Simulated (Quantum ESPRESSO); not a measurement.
# PrO (Fm-3m) in Quantum ESPRESSO: reference runs

How does PrO come out in PBE? The cell is run as given.

Everything below comes from runs of Quantum ESPRESSO 7.5. Logs are shortened: lines on timing, memory, paths and dates and some standing lists are left out, and cuts for length are marked.

### 1 The crystal as given

The structure is cubic, space group Fm-3m (No. 225). Conventional cell: a = 5.079 Å, b = 5.079 Å, c = 5.079 Å, α = 90.00°, β = 90.00°, γ = 90.00°. Around Pr (site symmetry m-3m) lie 6 O at 2.54 Å. O (site symmetry m-3m) is surrounded by 6 Pr at 2.54 Å.

The cell comes from a database or a generator and needn't be the stable form of this composition.

### 2 Single point, PBE, collinear spin, ferromagnetic start

pw.in reads:

```
&CONTROL
  calculation = 'scf'
  prefix = 'pwscf'
  outdir = './tmp'
  pseudo_dir = './pseudo'
  tprnfor = .true.
  tstress = .true.
  disk_io = 'nowf'
/
&SYSTEM
  ibrav = 0
  nat = 2
  ntyp = 2
  ecutwfc = 55
  ecutrho = 440
  nbnd = 19
  occupations = 'smearing'
  smearing = 'fd'
  degauss = 0.00367493
  nspin = 2
  starting_magnetization(1) = 0.1538
  starting_magnetization(2) = 0
/
&ELECTRONS
  conv_thr = 4d-10
  electron_maxstep = 120
  mixing_beta = 0.3
/
ATOMIC_SPECIES
Pr   140.9077 Pr.paw.z_13.atompaw.wentzcovitch.v1.2.upf
O     15.9990 O.pbe-n-kjpaw_psl.0.1.UPF
CELL_PARAMETERS angstrom
   0.0000000000    2.5393665511    2.5393665511
   2.5393665511    0.0000000000    2.5393665511
   2.5393665511    2.5393665511    0.0000000000
ATOMIC_POSITIONS crystal
Pr     0.0000000000    0.0000000000    0.0000000000
O      0.5000000000    0.5000000000    0.5000000000
K_POINTS automatic
9 9 9 0 0 0
```

Potentials or basis: SSSP 1.3 efficiency PBE.

On the command line:

```bash
$ OMP_NUM_THREADS=1 pw.x -in pw.in > pw.out
```

pw.out:

```text
This program is part of the open-source Quantum ESPRESSO suite
     for quantum simulation of materials; please cite
         "P. Giannozzi et al., J. Phys.:Condens. Matter 21 395502 (2009);
         "P. Giannozzi et al., J. Phys.:Condens. Matter 29 465901 (2017);
         "P. Giannozzi et al., J. Chem. Phys. 152 154105 (2020);
     in publications or presentations arising from this work. More details at

     file Pr.paw.z_13.atompaw.wentzcovitch.v1.2.upf: wavefunction(s)  6S 0P 5D 0D 0F renormalized
     file O.pbe-n-kjpaw_psl.0.1.UPF: wavefunction(s)  2P renormalized
     Message from routine setup:
     using ibrav=0 with symmetry is DISCOURAGED, use correct ibrav instead

     G-vector sticks info
     --------------------
     sticks:   dense  smooth     PW     G-vecs:    dense   smooth      PW
     Sum        1393     691    211                34333    12051    2085

     Using Slab Decomposition

     bravais-lattice index     =            0
     lattice parameter (alat)  =       6.7864  a.u.
     unit-cell volume          =     221.0053 (a.u.)^3
     number of atoms/cell      =            2
     number of atomic types    =            2
     number of electrons       =        19.00
     number of Kohn-Sham states=           19
     kinetic-energy cutoff     =      55.0000  Ry
     charge density cutoff     =     440.0000  Ry
     scf convergence threshold =      4.0E-10
     mixing beta               =       0.3000
     number of iterations used =            8  plain     mixing
     Exchange-correlation= SLA  PW   PBX  PBC
                           (   1   4   3   4   0   0   0)

     celldm(1)=   6.786397  celldm(2)=   0.000000  celldm(3)=   0.000000
     celldm(4)=   0.000000  celldm(5)=   0.000000  celldm(6)=   0.000000

     crystal axes: (cart. coord. in units of alat)
               a(1) = (   0.000000   0.707107   0.707107 )
               a(2) = (   0.707107   0.000000   0.707107 )
               a(3) = (   0.707107   0.707107   0.000000 )

     reciprocal axes: (cart. coord. in units 2 pi/alat)
               b(1) = ( -0.707107  0.707107  0.707107 )
               b(2) = (  0.707107 -0.707107  0.707107 )
               b(3) = (  0.707107  0.707107 -0.707107 )

     PseudoPot. # 1 for Pr read from file:
     Pr.paw.z_13.atompaw.wentzcovitch.v1.2.upf
     Pseudo is Projector augmented-wave + core cor, Zval = 13.0
     Generated using ATOMPAW code
     Shape of augmentation charge: BESSEL
     Using radial grid of 1103 points,  8 beta functions with:
                l(1) =   0
                l(2) =   0
                l(3) =   1
                l(4) =   1
                l(5) =   2
                l(6) =   2
                l(7) =   3
                l(8) =   3
     Q(r) pseudized with 0 coefficients

     PseudoPot. # 2 for O  read from file:
     O.pbe-n-kjpaw_psl.0.1.UPF
     Pseudo is Projector augmented-wave + core cor, Zval =  6.0
     Generated using "atomic" code by A. Dal Corso  v.5.0.99 svn rev. 10869
     Shape of augmentation charge: BESSEL
     Using radial grid of 1095 points,  4 beta functions with:
                l(1) =   0
                l(2) =   0
                l(3) =   1
                l(4) =   1
     Q(r) pseudized with 0 coefficients

     atomic species   valence    mass     pseudopotential
     Pr               13.00   140.90770     Pr( 1.00)
     O                 6.00    15.99900     O ( 1.00)

     Starting magnetic structure
     atomic species   magnetization
     Pr              0.154
     O               0.000

     48 Sym. Ops., with inversion, found

   Cartesian axes

     site n.     atom                  positions (alat units)
         1        Pr     tau(   1) = (   0.0000000   0.0000000   0.0000000  )
         2        O      tau(   2) = (   0.7071068   0.7071068   0.7071068  )

     number of k points=    35  Fermi-Dirac smearing, width (Ry)=  0.0037
                       cart. coord. in units 2pi/alat
        k(    1) = (   0.0000000   0.0000000   0.0000000), wk =   0.0013717
        k(    2) = (   0.0785674   0.0785674  -0.0785674), wk =   0.0109739
        k(    3) = (   0.1571348   0.1571348  -0.1571348), wk =   0.0109739
        k(    4) = (   0.2357023   0.2357023  -0.2357023), wk =   0.0109739
        k(    5) = (   0.3142697   0.3142697  -0.3142697), wk =   0.0109739
        k(    6) = (   0.1571348   0.0000000  -0.0000000), wk =   0.0082305
[... 27 lines left out ...]
        k(   34) = (  -0.0000000  -0.4714045   0.6285394), wk =   0.0329218
        k(   35) = (  -0.0785674  -0.3928371   0.7071068), wk =   0.0329218

     Dense  grid:    34333 G-vectors     FFT dimensions: (  45,  45,  45)

     Smooth grid:    12051 G-vectors     FFT dimensions: (  36,  36,  36)

     Generating pointlists ...
     new r_m :   0.2917 (alat units)  1.9795 (a.u.) for type    1
     new r_m :   0.2917 (alat units)  1.9795 (a.u.) for type    2

     Initial potential from superposition of free atoms

     starting charge      18.9926, renormalised to      19.0000
     Starting wfcs are   36 randomized atomic wfcs

     Self-consistent Calculation

     iteration #  1     ecut=    55.00 Ry     beta= 0.30
     Davidson diagonalization with overlap
     ethr =  1.00E-02,  avg # of iterations =  2.0

     total energy              =    -550.14541152 Ry
     estimated scf accuracy    <       0.44419629 Ry

     total magnetization       =     1.95 Bohr mag/cell
     absolute magnetization    =     2.01 Bohr mag/cell

     iteration #  2     ecut=    55.00 Ry     beta= 0.30
     Davidson diagonalization with overlap
     ethr =  2.34E-03,  avg # of iterations =  2.0

     total energy              =    -550.23395825 Ry
     estimated scf accuracy    <       0.22130515 Ry

     total magnetization       =     2.75 Bohr mag/cell
     absolute magnetization    =     2.89 Bohr mag/cell

     iteration #  3     ecut=    55.00 Ry     beta= 0.30
     Davidson diagonalization with overlap
     ethr =  1.16E-03,  avg # of iterations =  1.3

     total energy              =    -550.26800969 Ry
     estimated scf accuracy    <       0.02920582 Ry

     total magnetization       =     2.04 Bohr mag/cell
     absolute magnetization    =     2.14 Bohr mag/cell
[... 105 lines left out ...]
     total energy              =    -550.28273454 Ry
     estimated scf accuracy    <       0.00000005 Ry

     total magnetization       =     2.38 Bohr mag/cell
     absolute magnetization    =     2.50 Bohr mag/cell

     iteration # 15     ecut=    55.00 Ry     beta= 0.30
     Davidson diagonalization with overlap
     ethr =  2.88E-10,  avg # of iterations =  2.0

     total energy              =    -550.28273462 Ry
     estimated scf accuracy    <          1.4E-09 Ry

     total magnetization       =     2.38 Bohr mag/cell
     absolute magnetization    =     2.50 Bohr mag/cell

     iteration # 16     ecut=    55.00 Ry     beta= 0.30
     Davidson diagonalization with overlap
     ethr =  7.22E-12,  avg # of iterations =  5.4

     Magnetic moment per site  (integrated on atomic sphere of radius R)
     atom   1 (R=0.292)  charge=  9.1484  magn=  2.0711
     atom   2 (R=0.292)  charge=  6.4871  magn= -0.0489

     End of self-consistent calculation

 ------ SPIN UP ------------

          k = 0.0000 0.0000 0.0000 (  1471 PWs)   bands (ev):

   -21.1211  -3.9246  -2.4166  -2.4166  -2.4166  10.8161  10.8161  10.8161
    15.1870  15.3858  15.3858  15.3858  15.5941  16.1605  16.1605  16.1605
    16.1857  16.1857  16.1857

          k = 0.0786 0.0786-0.0786 (  1501 PWs)   bands (ev):

   -21.0930  -4.3033  -2.4330  -2.4330  -2.1286  10.4923  10.6412  10.6412
    15.0136  15.2540  15.2540  15.3876  15.8898  16.0281  16.0281  16.2452
    16.5953  16.5973  16.5973

          k = 0.1571 0.1571-0.1571 (  1525 PWs)   bands (ev):

   -21.0207  -4.9810  -2.4738  -2.4738  -1.6808   9.8204  10.2381  10.2381
    14.8851  15.0981  15.0981  15.3920  15.8498  15.8739  15.8739  16.8907
    17.4356  17.4356  17.6999

          k = 0.2357 0.2357-0.2357 (  1504 PWs)   bands (ev):

   -20.9366  -5.5725  -2.5193  -2.5193  -1.3511   9.1915   9.8334   9.8334
    15.0106  15.0106  15.0499  15.3971  15.7787  15.7787  15.8457  17.0047
    18.4073  18.4073  19.4671

          k = 0.3143 0.3143-0.3143 (  1513 PWs)   bands (ev):

   -20.8804  -5.9089  -2.5483  -2.5483  -1.1856   8.8265   9.5929   9.5929
    14.9739  14.9739  15.2850  15.4003  15.7376  15.7376  15.8761  16.9973
    19.1025  19.1025  20.8442

          k = 0.1571 0.0000-0.0000 (  1499 PWs)   bands (ev):
[... 133 lines left out ...]
   -20.8482  -5.6142  -2.9822  -2.7300  -1.5452   9.3514   9.9256  10.2709
    14.8857  14.9694  15.2601  15.3303  15.5574  15.7469  15.9002  17.0146
    18.0184  19.7713  20.3970

          k = 0.4714 0.1571-0.0000 (  1523 PWs)   bands (ev):

   -20.8698  -5.1318  -2.9933  -2.8968  -2.0709  10.0453  10.3340  10.8646
    13.9815  15.0382  15.1853  15.2524  15.5687  15.8809  15.9218  16.2056
    18.5375  19.6323  20.2081

          k =-0.1571-0.4714 0.6285 (  1519 PWs)   bands (ev):

   -20.8267  -5.2048  -3.2532  -3.0414  -1.9272   9.8699  10.5109  10.7345
    14.3907  14.9870  15.2328  15.2804  15.5061  15.7995  15.9157  16.3904
    18.4661  19.6261  20.7465

          k =-0.0786-0.3928 0.5500 (  1532 PWs)   bands (ev):

   -20.8162  -5.2934  -3.4031  -2.9740  -1.7566   9.5897  10.3873  10.8074
    14.8123  14.9264  15.2950  15.3368  15.4199  15.7521  15.9171  16.8993
    17.6236  19.8285  20.6359

          k = 0.0000-0.3143 0.4714 (  1523 PWs)   bands (ev):

   -20.8434  -5.3853  -3.2655  -2.7933  -1.6477   9.4901  10.0092  10.8564
    14.7950  14.9653  15.1905  15.3034  15.5412  15.7521  15.9170  16.9674
    17.7808  19.6442  19.9293

          k =-0.0786-0.5500 0.7071 (  1525 PWs)   bands (ev):

   -20.8076  -4.7184  -3.6366  -3.1319  -2.3913  10.4425  10.9691  11.0493
    13.6704  14.9983  15.2359  15.2518  15.5175  15.8836  15.9226  16.1192
    18.9041  19.7044  21.3280

          k =-0.0000-0.4714 0.6285 (  1533 PWs)   bands (ev):

   -20.8001  -4.8769  -3.7353  -3.1536  -2.0481   9.9847  10.8005  11.1203
    14.2806  14.9671  15.2689  15.2838  15.4619  15.8028  15.9218  16.2998
    18.5187  19.2905  21.9438

          k =-0.0786-0.3928 0.7071 (  1531 PWs)   bands (ev):

   -20.8028  -5.0057  -3.4456  -3.4250  -1.8275   9.7015  10.8819  10.9716
    14.6700  14.8990  15.2872  15.3049  15.4216  15.7569  15.9211  16.7469
    17.5231  19.3693  21.5554

 ------ SPIN DOWN ----------

          k = 0.0000 0.0000 0.0000 (  1471 PWs)   bands (ev):

   -20.0983  -3.9797  -1.5899  -1.5899  -1.5899  10.8299  10.8299  10.8299
    16.1538  16.2557  16.8080  16.8080  16.8080  17.2204  17.2204  17.2204
    17.4226  17.4226  17.4226

          k = 0.0786 0.0786-0.0786 (  1501 PWs)   bands (ev):

   -20.0681  -4.2449  -1.6052  -1.6052  -1.4218  10.5419  10.6558  10.6558
    15.8919  16.7689  16.7976  16.7976  16.9559  17.1607  17.1608  17.4212
    17.4247  17.6366  17.6366

          k = 0.1571 0.1571-0.1571 (  1525 PWs)   bands (ev):

   -19.9904  -4.8039  -1.6434  -1.6434  -1.1086   9.9305  10.2545  10.2545
    15.7276  16.7738  16.7738  16.8961  17.0645  17.0645  17.4302  17.5950
    18.2780  18.2780  18.3794

          k = 0.2357 0.2357-0.2357 (  1504 PWs)   bands (ev):

   -19.8997  -5.3363  -1.6858  -1.6858  -0.8558   9.3494   9.8515   9.8515
    15.9300  16.7480  16.7480  16.9057  17.0226  17.0226  17.4364  17.6246
    19.1075  19.1075  20.1740

          k = 0.3143 0.3143-0.3143 (  1513 PWs)   bands (ev):

   -19.8390  -5.6495  -1.7128  -1.7128  -0.7249   9.0099   9.6117   9.6117
    16.2701  16.7327  16.7327  16.9300  17.0116  17.0116  17.4404  17.4759
    19.7171  19.7171  21.6188

          k = 0.1571 0.0000-0.0000 (  1499 PWs)   bands (ev):
[... 133 lines left out ...]
   -19.8048  -5.3763  -2.1743  -1.9257  -1.0462   9.4684   9.9711  10.3324
    16.0438  16.4778  16.7818  16.9224  16.9495  16.9786  17.3270  17.7854
    18.7361  20.4518  20.9001

          k = 0.4714 0.1571-0.0000 (  1523 PWs)   bands (ev):

   -19.8286  -4.9313  -2.1917  -2.1231  -1.5154  10.1352  10.3658  10.9309
    14.6910  16.6226  16.8459  16.8742  16.9562  17.0226  17.3067  17.4435
    19.1423  20.1954  20.9261

          k =-0.1571-0.4714 0.6285 (  1519 PWs)   bands (ev):

   -19.7822  -5.0049  -2.4807  -2.2701  -1.3537   9.9344  10.5840  10.8090
    15.2107  16.5119  16.8345  16.8889  16.9533  16.9664  17.2840  17.5523
    19.1473  20.1012  21.4293

          k =-0.0786-0.3928 0.5500 (  1532 PWs)   bands (ev):

   -19.7708  -5.0936  -2.6214  -2.1981  -1.1945   9.6568  10.4565  10.8901
    15.9872  16.2295  16.8252  16.9062  16.9265  16.9545  17.2772  17.8200
    18.4243  20.2869  21.3503

          k = 0.0000-0.3143 0.4714 (  1523 PWs)   bands (ev):

   -19.7999  -5.1741  -2.4740  -1.9983  -1.1089   9.5735  10.0537  10.9414
    15.7862  16.4803  16.8340  16.8552  16.9602  16.9725  17.2896  17.9001
    18.4544  20.1419  20.6824

          k =-0.0786-0.5500 0.7071 (  1525 PWs)   bands (ev):

   -19.7621  -4.5890  -2.9209  -2.3359  -1.7394  10.4892  11.0426  11.1236
    14.3558  16.5708  16.8717  16.9112  16.9510  16.9567  17.3060  17.4250
    19.3868  20.3723  21.7692

          k =-0.0000-0.4714 0.6285 (  1533 PWs)   bands (ev):

   -19.7538  -4.7486  -2.9598  -2.3726  -1.4346  10.0344  10.8786  11.2006
    15.0843  16.4515  16.8587  16.9083  16.9227  16.9505  17.2737  17.5237
    19.2509  19.7400  22.3663

          k =-0.0786-0.3928 0.7071 (  1531 PWs)   bands (ev):

   -19.7565  -4.8563  -2.6846  -2.6394  -1.2181   9.7435  10.9644  11.0588
    15.6725  16.2306  16.8489  16.9057  16.9263  16.9511  17.2450  17.8000
    18.3578  19.8255  22.2705

     the Fermi energy is    15.2232 ev

!    total energy              =    -550.28273463 Ry
     total all-electron energy =      -659.129627 Ry
     estimated scf accuracy    <          2.3E-10 Ry
     smearing contrib. (-TS)   =      -0.00433138 Ry
     internal energy E=F+TS    =    -550.27840325 Ry

     The total energy is F=E-TS. E is the sum of the following terms:
     one-electron contribution =      -6.06218062 Ry
     hartree contribution      =      20.18464160 Ry
     xc contribution           =     -19.72645656 Ry
     ewald contribution        =    -115.64521267 Ry
     one-center paw contrib.   =    -429.02919499 Ry

     total magnetization       =     2.38 Bohr mag/cell
     absolute magnetization    =     2.50 Bohr mag/cell

     convergence has been achieved in  16 iterations

     Forces acting on atoms (cartesian axes, Ry/au):

     atom    1 type  1   force =    -0.00000000   -0.00000000    0.00000000
     atom    2 type  2   force =    -0.00000000   -0.00000000    0.00000000

     Total force =     0.000000     Total SCF correction =     0.000000

     Computing stress (Cartesian axis) and pressure

          total   stress  (Ry/bohr**3)                   (kbar)     P=      -42.94
  -0.00029189   0.00000000  -0.00000000          -42.94        0.00       -0.00
   0.00000000  -0.00029189  -0.00000000            0.00      -42.94       -0.00
  -0.00000000  -0.00000000  -0.00029189           -0.00       -0.00      -42.94

=------------------------------------------------------------------------------=
   JOB DONE.
=------------------------------------------------------------------------------=
```

It took 85 s on 1 thread of Intel Xeon Platinum 8488C (Sapphire Rapids), shared host; peak memory 0.41 GiB.

Results:

```yaml
Free_energy: -7486.9780 eV
Pressure: -4.3 GPa
Band_gap_on_the_k_mesh: none (metal or under the smearing width)
Net_moment: 2.38 μB per cell
Absolute_moment: 2.50 μB per cell
Site_moments: Pr +2.07; O -0.05 μB
Valence_electrons_inside_the_program's_atomic_spheres: Pr 9.15; O 6.49
```

Caveat: the magnetic or orbital state may not be the lowest; spin-orbit coupling is left out, which moves the levels of the heavy elements; without U or exact exchange the f levels are misplaced, which can close gaps and shift moments and volumes.
